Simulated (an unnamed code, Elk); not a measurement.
Files that Elk wrote for Tc, in atomic units. The calculation used Elk 11.2.3 with local patches, DFT, PBE, all-electron APW+lo, Dirac cores, scalar-relativistic bands.

```xyz
2
Lattice="2.7400 0.0000 0.0000 -1.3700 2.3729 0.0000 0.0000 0.0000 4.3980" Properties=species:S:1:pos:R:3 pbc="T T T"
Tc    0.0000    1.5819    1.0995
Tc    1.3700    0.7910    3.2985
```

The cell is COD entry 1541062, as deposited and not checked against the literature; nothing was relaxed.

Settings: a Γ-centred 14×14×8 k mesh, Fermi–Dirac smearing of 0.0272 eV, R·Kmax = 8 on the mean sphere radius, lmax = 10, no spin polarisation; the unnamed code's LAPW agrees with Elk's plain run of this crystal in finding no gap (where the two part, Elk's levels and gaps are left out).

EFG.OUT

```
(electric field gradient tensor is in Cartesian coordinates)
Species :    1 (Tc), atom :    1
 EFG tensor :
 -0.8933166769E-01 -0.8760649240E-11  0.1096774536E-16
 -0.8760649240E-11 -0.8933166770E-01 -0.4943460024E-16
  0.1096774536E-16 -0.4943460024E-16  0.1786633354    
 trace :  -0.2386979503E-14
 eigenvalues :
 -0.8933166771E-01 -0.8933166768E-01  0.1786633354    
Species :    1 (Tc), atom :    2
 EFG tensor :
 -0.8933166769E-01 -0.6558342164E-11  0.3300650758E-16
 -0.6558342164E-11 -0.8933166770E-01 -0.3753856415E-16
  0.3300650758E-16 -0.3753856415E-16  0.1786633354    
 trace :  -0.1887379142E-14
 eigenvalues :
 -0.8933166771E-01 -0.8933166769E-01  0.1786633354
```

EVALCORE.OUT

```
Species :    1 (Tc), atom :    1
 n =  1, l =  0, k =  1 :   -765.7824065    
 n =  2, l =  0, k =  1 :   -108.5885231    
 n =  2, l =  1, k =  1 :   -100.0711391    
 n =  2, l =  1, k =  2 :   -95.72525087    
 n =  3, l =  0, k =  1 :   -18.29224818    
 n =  3, l =  1, k =  1 :   -15.01942534    
 n =  3, l =  1, k =  2 :   -14.29262476    
 n =  3, l =  2, k =  2 :   -8.505087872    
 n =  3, l =  2, k =  3 :   -8.365365124    
Species :    1 (Tc), atom :    2
 n =  1, l =  0, k =  1 :   -765.7824065    
 n =  2, l =  0, k =  1 :   -108.5885231    
 n =  2, l =  1, k =  1 :   -100.0711391    
 n =  2, l =  1, k =  2 :   -95.72525087    
 n =  3, l =  0, k =  1 :   -18.29224818    
 n =  3, l =  1, k =  1 :   -15.01942534    
 n =  3, l =  1, k =  2 :   -14.29262476    
 n =  3, l =  2, k =  2 :   -8.505087872    
 n =  3, l =  2, k =  3 :   -8.365365124
```

LINENGY.OUT

```
Species : 1 (Tc), atom : 1
 APW functions :
  l = 0, energy derivative = 0 :   0.1500000000    
  l = 1, energy derivative = 0 :   0.1500000000    
  l = 2, energy derivative = 0 :   0.1500000000    
  l = 3, energy derivative = 0 :   0.1500000000    
  l = 4, energy derivative = 0 :   0.1500000000    
  l = 5, energy derivative = 0 :   0.1500000000    
  l = 6, energy derivative = 0 :   0.1500000000    
  l = 7, energy derivative = 0 :   0.1500000000    
  l = 8, energy derivative = 0 :   0.1500000000    
  l = 9, energy derivative = 0 :   0.1500000000    
  l = 10, energy derivative = 0 :   0.1500000000    
 local-orbital functions :
  l.o. = 1, l = 0, energy derivative = 0 :   0.1500000000    
  l.o. = 1, l = 0, energy derivative = 1 :   0.1500000000    
  l.o. = 2, l = 1, energy derivative = 0 :   0.1500000000    
  l.o. = 2, l = 1, energy derivative = 1 :   0.1500000000    
  l.o. = 3, l = 2, energy derivative = 0 :   0.1500000000    
  l.o. = 3, l = 2, energy derivative = 1 :   0.1500000000    
  l.o. = 4, l = 0, energy derivative = 0 :   0.1500000000    
  l.o. = 4, l = 0, energy derivative = 0 :   -1.939649246    
  l.o. = 5, l = 1, energy derivative = 0 :   0.1500000000    
  l.o. = 5, l = 1, energy derivative = 0 :  -0.9081721562    
  l.o. = 6, l = 2, energy derivative = 0 :   0.1500000000    
  l.o. = 6, l = 2, energy derivative = 0 :   0.5965626063    
Species : 1 (Tc), atom : 2
 APW functions :
  l = 0, energy derivative = 0 :   0.1500000000    
  l = 1, energy derivative = 0 :   0.1500000000    
  l = 2, energy derivative = 0 :   0.1500000000    
  l = 3, energy derivative = 0 :   0.1500000000    
  l = 4, energy derivative = 0 :   0.1500000000    
  l = 5, energy derivative = 0 :   0.1500000000    
  l = 6, energy derivative = 0 :   0.1500000000    
  l = 7, energy derivative = 0 :   0.1500000000    
  l = 8, energy derivative = 0 :   0.1500000000    
  l = 9, energy derivative = 0 :   0.1500000000    
  l = 10, energy derivative = 0 :   0.1500000000    
 local-orbital functions :
  l.o. = 1, l = 0, energy derivative = 0 :   0.1500000000    
  l.o. = 1, l = 0, energy derivative = 1 :   0.1500000000    
  l.o. = 2, l = 1, energy derivative = 0 :   0.1500000000    
  l.o. = 2, l = 1, energy derivative = 1 :   0.1500000000    
  l.o. = 3, l = 2, energy derivative = 0 :   0.1500000000    
  l.o. = 3, l = 2, energy derivative = 1 :   0.1500000000    
  l.o. = 4, l = 0, energy derivative = 0 :   0.1500000000    
  l.o. = 4, l = 0, energy derivative = 0 :   -1.939649246    
  l.o. = 5, l = 1, energy derivative = 0 :   0.1500000000    
  l.o. = 5, l = 1, energy derivative = 0 :  -0.9081721562    
  l.o. = 6, l = 2, energy derivative = 0 :   0.1500000000    
  l.o. = 6, l = 2, energy derivative = 0 :   0.5965626063
```

Task: Convert the first atom's largest eigenvalue in EFG.OUT to Vzz in SI units.

Result: Elk prints second derivatives of an electron's potential energy, so Vzz = −(0.1787) × 9.7174×10²¹ V/m² = -1.74×10²¹ V/m².

Task: The reference level, the Fermi level, lies at 0.50603 Ha. How far below it, in eV, is the 3d3/2 level of the first atom?

Result: 245.20 eV.

Wall time of the runs with 2 atoms in the input: unnamed code, 47 s on one thread of Arm Neoverse V2. Some hosts were shared, so the times are rough. The unnamed code was a development build.
